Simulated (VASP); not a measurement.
Set up this calculation in VASP 6.6.1, as the native input.

```yaml
Task: band structure
Functional: PBE
Potentials_or_basis: VASP PAW PBE potentials, release 64 (Sn_d, Mn_pv)
Cutoff: 520 eV
k_mesh: 5 × 5 × 5
Occupations: fermi-dirac, width 0.05 eV
Spin: collinear spin, ferromagnetic start
Starting_moments: "[0.0, 0.0, 0.0, 0.0, 4.0, 4.0] μB"
Further_INCAR_settings: ALGO = Fast; EDIFF = 1e-06; NBANDS = 54
```

The structure of MnSn2 lies in POSCAR:

```
MnSn2
1.0
   -3.3295000000      3.3295000000      2.7235000000
    3.3295000000     -3.3295000000      2.7235000000
    3.3295000000      3.3295000000     -2.7235000000
Sn Mn
4 2
Direct
    0.8377000000      0.6623000000      0.5000000000
    0.3377000000      0.8377000000      0.1754000000
    0.1623000000      0.3377000000      0.5000000000
    0.6623000000      0.1623000000      0.8246000000
    0.7500000000      0.7500000000      0.0000000000
    0.2500000000      0.2500000000      0.0000000000
```

One way to write it, as run:

INCAR

```
SYSTEM = MnSn2
PREC     = Accurate       ! precision mode
ENCUT    = 520            ! plane-wave cutoff, eV
EDIFF    = 1E-6           ! SCF threshold, eV
ISMEAR   = -1             ! smearing method
SIGMA    = 0.05           ! smearing width, eV
LREAL    = .FALSE.        ! projectors in reciprocal space
LASPH    = .TRUE.         ! aspherical terms in the spheres
NELM     = 100            ! most SCF steps
ALGO     = Fast           ! electronic algorithm
ISIF     = 2              ! what is computed and relaxed
LWAVE    = .FALSE.        ! write WAVECAR
LCHARG   = .FALSE.        ! write CHGCAR
ISPIN    = 2              ! spin polarisation
MAGMOM   = 0 0 0 0 4 4    ! initial moments
LORBIT   = 11             ! projections on sites
LMAXMIX  = 4              ! l up to which the mixer works
GGA      = PE             ! functional
NBANDS   = 54             ! bands
```

KPOINTS

```
Automatic mesh
0
G
  5 5 5
  0 0 0
```

KPOINTS_OPT

```
path GXMGZPNZ1M,XP
15
line-mode
reciprocal
 0.0000000000  0.0000000000  0.0000000000  G
 0.0000000000  0.0000000000  0.5000000000  X

 0.0000000000  0.0000000000  0.5000000000  X
-0.5000000000  0.5000000000  0.5000000000  M

-0.5000000000  0.5000000000  0.5000000000  M
 0.0000000000  0.0000000000  0.0000000000  G

 0.0000000000  0.0000000000  0.0000000000  G
 0.4172771919  0.4172771919 -0.4172771919  Z

 0.4172771919  0.4172771919 -0.4172771919  Z
 0.2500000000  0.2500000000  0.2500000000  P

 0.2500000000  0.2500000000  0.2500000000  P
 0.0000000000  0.5000000000  0.0000000000  N

 0.0000000000  0.5000000000  0.0000000000  N
-0.4172771919  0.5827228081  0.4172771919  Z1

-0.4172771919  0.5827228081  0.4172771919  Z1
-0.5000000000  0.5000000000  0.5000000000  M

 0.0000000000  0.0000000000  0.5000000000  X
 0.2500000000  0.2500000000  0.2500000000  P
```

Potentials or basis: VASP PAW PBE potentials, release 64 (Sn_d, Mn_pv).

Launch:

```sh
$ cat potpaw_PBE.64/Sn_d/POTCAR potpaw_PBE.64/Mn_pv/POTCAR > POTCAR
$ mpirun -np 1 vasp_std > vasp.out
```

Results of the run:

```yaml
Pressure: -0.8 GPa
Largest_force: 0.171 eV/Å
Band_gap_along_the_path: none (metal or under the smearing width)
Net_moment: 4.58 μB per cell
Site_moments: Sn -0.11; Mn +2.55 μB
Valence_electrons_inside_the_program's_atomic_spheres: Sn 12.28; Mn 11.63
```

Caveat: spin-orbit coupling is left out, which moves the levels of the heavy elements.

Wall time 17 min on 1 thread of Intel(R) Xeon(R) Platinum 8488C (Sapphire Rapids), with other jobs on the host, peak memory 0.5 GiB.
